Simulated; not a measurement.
Li2S:

```
CELL_PARAMETERS angstrom
0.00000 2.84450 2.84450
2.84450 0.00000 2.84450
2.84450 2.84450 0.00000
ATOMIC_POSITIONS crystal
S 0.00000 0.00000 0.00000
Li 0.75000 0.75000 0.75000
Li 0.25000 0.25000 0.25000
```

```yaml
Program: an electronic-structure code
Task: relaxation of cell and atoms
Functional: PBEsol
Dispersion: D4
Potentials_or_basis: built-in PAW
Cutoff: "420 eV (not typed: the program's choice for these potentials)"
k_mesh: 8 × 8 × 8
Occupations: fermi-dirac, width 0.05 eV
Spin: no spin polarisation
```

At the start: volume 15.34 Å³/atom.

Where does the relaxation end?

It ends after 4 steps and the volume is 14.81 Å³/atom (-3.5 %); space group Fm-3m (No. 225, to 0.05 Å).

Step by step:
```csv
step,energy change (eV),largest force (eV/Å),volume (Å³)
1,0.0000,0.0000,46.03
2,-0.0060,0.0000,45.05
3,-0.0070,0.0000,44.44
4,-0.0070,0.0000,44.44
```

Final structure:
```
S Li
1.0
     0.00000    2.81139    2.81139
     2.81139    0.00000    2.81139
     2.81139    2.81139    0.00000
S Li
1 2
Direct
  0.00000 0.00000 0.00000
  0.75000 0.75000 0.75000
  0.25000 0.25000 0.25000
```

Caveat: the plane-wave basis is chosen anew once the cell has moved, so the energies of steps on either side of that aren't comparable; the PAW data sets come from PBE, with cores solved anew for the run's functional, which leaves a small shift of forces and pressure.

Time and hardware: the PBEsol+D4 cell relaxation behind this (3 atoms in its input) took 1.1 s on 2 threads of AMD EPYC 9R45 (Zen 5), with a peak memory of 0.37 GiB. Command: `dft run input.yaml --threads 2 --pin off --max-ram 5632MiB --backend cpu --events-out ev --progress --plain --runs-dir out`. The host was shared, so the time is rough. The program was a development build.
